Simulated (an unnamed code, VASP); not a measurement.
**One calculation of TePt, two programs**

run.py

```python
from ase.calculators.vasp import Vasp
from ase.dft.bandgap import bandgap
from ase.io import read

atoms = read('TePt.xyz')
calc = Vasp(
    directory='calc',
    xc='pbesol',
    pp='PBE',
    setups='recommended',
    pp_version='54',
    prec='Accurate',
    encut=520,
    ediff=1e-06,
    ismear=0,
    sigma=0.02,
    lreal=False,
    lasph=True,
    nelm=60,
    algo='Fast',
    isif=2,
    lwave=False,
    lcharg=True,
    lelf=True,
    lvhar=True,
    kpts=[7, 7, 5],
    gamma=True,
    nbands=24,
)
atoms.calc = calc

print('energy (eV):', atoms.get_potential_energy())
print('free energy (eV):', atoms.get_potential_energy(force_consistent=True))
print('forces (eV/A):')
print(atoms.get_forces())
print('stress (eV/A^3, Voigt):', atoms.get_stress())
print('Fermi level (eV):', calc.get_fermi_level())
gap, top, bottom = bandgap(calc)
print('band gap (eV):', gap, 'from (spin, k, band)', top, 'to', bottom)
```

The input TePt.xyz:

```xyz
4
Lattice="4.2628798384 0.0000000000 0.0000000000 -2.1314399192 3.6917622333 0.0000000000 0.0000000000 0.0000000000 5.6617710000" Properties=species:S:1:pos:R:3 pbc="T T T"
Pt     0.0000000000      0.0000000000      0.0000000000
Pt     0.0000000000      0.0000000000      2.8308855000
Te    -0.0000000002      2.4611748223      1.4154427500
Te     2.1314399194      1.2305874110      4.2463282500
```

input.yaml

```yaml
crystal:
  lattice:
    - [4.2628798384, 0.0, 0.0]
    - [-2.1314399192, 3.6917622333, 0.0]
    - [0.0, 0.0, 5.661771]
  atoms:
    - { symbol: Pt, position: [0.0, 0.0, 0.0] }
    - { symbol: Pt, position: [0.0, 0.0, 0.5] }
    - { symbol: Te, position: [0.3333333333, 0.6666666667, 0.25] }
    - { symbol: Te, position: [0.6666666667, 0.3333333333, 0.75] }
hamiltonian:
  xc: pbesol
  pseudopotentials: { kind: paw }
kpoints:
  mp_grid: { grid: [7, 7, 5] }
scf:
  occupations: { method: gaussian, width: 0.02 }
output:
  forces: true
  stress: true
  eigenvalues: true
```

Measurements of this composition are mostly on another form, of space group No. 166.

Alike in both runs: task single point; functional PBEsol; k mesh 7 × 7 × 5; occupations gaussian, width 0.02 eV; no spin polarisation.

|  | VASP | unnamed code |
| --- | --- | --- |
| version | VASP 6.6.1 | unnamed code |
| potentials or method | VASP PAW PBE potentials, release 54 (Pt, Te) | unnamed-code PAW |
| plane-wave cutoff (eV) | 520 | 420 |
| valence electrons in the cell | 32 | 68 |

```csv
,VASP,unnamed code,unnamed code less VASP
gap on the k mesh at the Fermi level (eV),none,none,-
pressure (GPa),-5.1,-5.0,+0.11
largest component of the traceless stress (GPa),1.23,1.21,-0.015
```

A gap of «none» marks a metal or a gap that the smearing closes. The functional is the same, so the differences come from potentials, cutoffs and numerics. The two sets of potentials don't hold the same shells in valence.

Caveats: the PAW data sets were made with another functional, which shifts forces and pressure a little (VASP); the PAW data sets come from PBE, with cores solved anew for the run's functional, which leaves a small shift of forces and pressure (unnamed code). The runs have no spin-orbit coupling, so splittings on Pt, Te are missing.

Time and hardware:

- unnamed code: 4.2 s of wall time on 1 thread of an Intel Xeon at 2.3 GHz, started by `dft run input.yaml --threads 1 --pin off --max-ram 3584MiB --backend cpu --events-out ev --progress --plain --runs-dir out`.

Each run was timed once on a host shared with other jobs, which can slow it. A time includes anything else that the run computed. The unnamed code was a development build.
